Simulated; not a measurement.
A 4-atom cell of CaGaSiH started from a crystallographic database with hydrogen sites as listed, relaxed with r2SCAN. Space group P3m1 (No. 156), trigonal; a = 4.068 Å, c = 4.751 Å in the conventional setting, 17.02 Å³ an atom. Around Ca lie 3 H at 2.38 Å and 6 Si at 3.14–3.56 Å; around Ga lie 1 H at 1.73 Å and 3 Si at 2.42 Å; around Si lie 3 Ga at 2.42 Å and 6 Ca at 3.14–3.56 Å; around H lie 1 Ga at 1.73 Å and 3 Ca at 2.38 Å.

The axes x, y and z are those of this cell:
```xyz
4
Lattice="4.0680 0.0000 0.0000 -2.0340 3.5230 0.0000 0.0000 0.0000 4.7509" Properties=species:S:1:pos:R:3 pbc="T T T"
Ca    0.0000    2.3486   -0.0013
Ga    0.0000    0.0000    2.6461
Si    2.0340    1.1743    2.0786
H     0.0000    0.0000    4.3769
```

Unstrained: The r2SCAN gap is indirect, 0.486 eV (A to M), below the direct gap of 1.538 eV at M. The HSE06 gap is indirect, 0.748 eV (A to M), below the direct gap of 1.820 eV at M. Meshes: r2SCAN 12×12×6, HSE06 6×6×4. Strains are changes of length per length, and xy shears are angles. After each strain the atoms were relaxed again with r2SCAN in this cell and within any symmetry left, so distortions that break it or need a larger cell weren't tested; points keep the names that they have in the unstrained zone. No spin polarisation and no zero-point or thermal motion.

Problem. Estimate what xy shear, engineering strain (angle) +5.99 % does to the gap.

Solution. r2SCAN: the gap goes from 0.486 to 0.263 eV (-0.222 eV); the M points, equivalent before, split by 366 meV, and the conduction bottom lies at those like (1/2, 1/2, 0); the edges go from A → M to (-0.010, 0.013, 0.484) → M. HSE06: the gap goes from 0.748 to 0.515 eV (-0.232 eV); the M points, equivalent before, split by 373 meV, and the conduction bottom lies at those like (1/2, 1/2, 0); the edges go from A → M to (-0.010, 0.013, 0.484) → M. The r2SCAN energy rises by 11.6 meV an atom.

Problem. Apply isotropic +0.57 % on every length. How far does the gap move, against the unstrained cell?

Solution. r2SCAN: the gap goes from 0.486 to 0.500 eV (+0.015 eV). HSE06: the gap goes from 0.748 to 0.764 eV (+0.017 eV). The r2SCAN energy rises by 1.0 meV an atom.

Problem. For epitaxial -4.84 % in the xy plane, how far does the free direction move, and what happens to the gap?

Solution. The normal strain at zero normal stress is +3.15 %, 0.65 of the in-plane strain with the sign turned. r2SCAN: the gap goes from 0.486 to 0.288 eV (-0.198 eV); the edges move from A → M to A → K. HSE06: the gap goes from 0.748 to 0.576 eV (-0.172 eV).

Problem. Apply biaxial -5.83 % in x and y, z held. How far does the gap move, against the unstrained cell?

Solution. r2SCAN: the gap goes from 0.486 to 0.260 eV (-0.225 eV); the edges move from A → M to A → K. HSE06: the gap goes from 0.748 to 0.536 eV (-0.211 eV). The r2SCAN energy rises by 87.2 meV an atom.

The runs are scalar-relativistic, without spin-orbit coupling.

Where an edge lies off the special points, it is a point of the mesh or the k point where a search put PBE's edge or least direct gap, reused for the other functionals, whose own edges may lie a little apart.

Coordinates of k points refer to the reciprocal vectors of the primitive cell of the runs.

The meshes of the hybrids are coarse, so their gaps aren't converged to the digits shown.

Wall times with 4 atoms in the input: r2SCAN single point (5 runs), 16 to 76 s each; HSE06 single point (5 runs), 73 s to 3.6 min each. They ran on 4 threads of Arm Neoverse N1. Launch command: `dft run input.yaml --threads 4 --pin off --max-ram 4608MiB --backend cpu --events-out ev --progress --plain --runs-dir out`. Each time covers all that its run computed. The hosts were shared, and the program was a development build.
